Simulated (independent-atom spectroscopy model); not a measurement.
## Photoelectron survey of ErN

Material: ErN, density 10.567 g/cm³ (from a cell in the Crystallography Open Database). Peak areas are calculated for a homogeneous solid (computed cross sections, dipole angular factors, TPP-2M paths, tabulated binding energies of the elements, no chemical shifts). The TPP-2M gap parameter is set to 0, which shortens the paths if the solid is an insulator. At this photon energy non-dipole terms are ignored and TPP-2M is extrapolated. Listed are full shells bound by more than 14 eV, with kinetic energy above 150 eV and area above 1 % of the strongest (a doublet is listed only if both partners pass the cuts on binding and kinetic energy, and then whole if its stronger partner passes 1 %); Auger lines and the 2s levels of N, O and F are left out, and shallow levels are bands in real solids.

Input settings:

```yaml
task: "xps"
elements: ["Er", "N"]
counts: [1, 1]
density: 10.567   # g/cm^3
photon_energy: 9251.7   # eV
source_analyser_angle: 54.7   # deg
valence_electrons: 14
tpp_gap_parameter: 0.0   # eV
```

Conditions: photon energy 9251.7 eV, 54.7° between source and analyser.

```tsv
binding energy (eV)	assignment	relative intensity
24.7	Er 5p3/2	3.2
31.4	Er 5p1/2	2.0
50.6	Er 5s	2.6
167.6	Er 4d	19.9
320.2	Er 4p3/2	25.1
366.2	Er 4p1/2	15.0
401.6	N 1s	1.8
449.8	Er 4s	15.4
1409.0	Er 3d5/2	52.3
1453.0	Er 3d3/2	39.1
1812.0	Er 3p3/2	100.0
2006.0	Er 3p1/2	57.6
2206.0	Er 3s	51.3
```
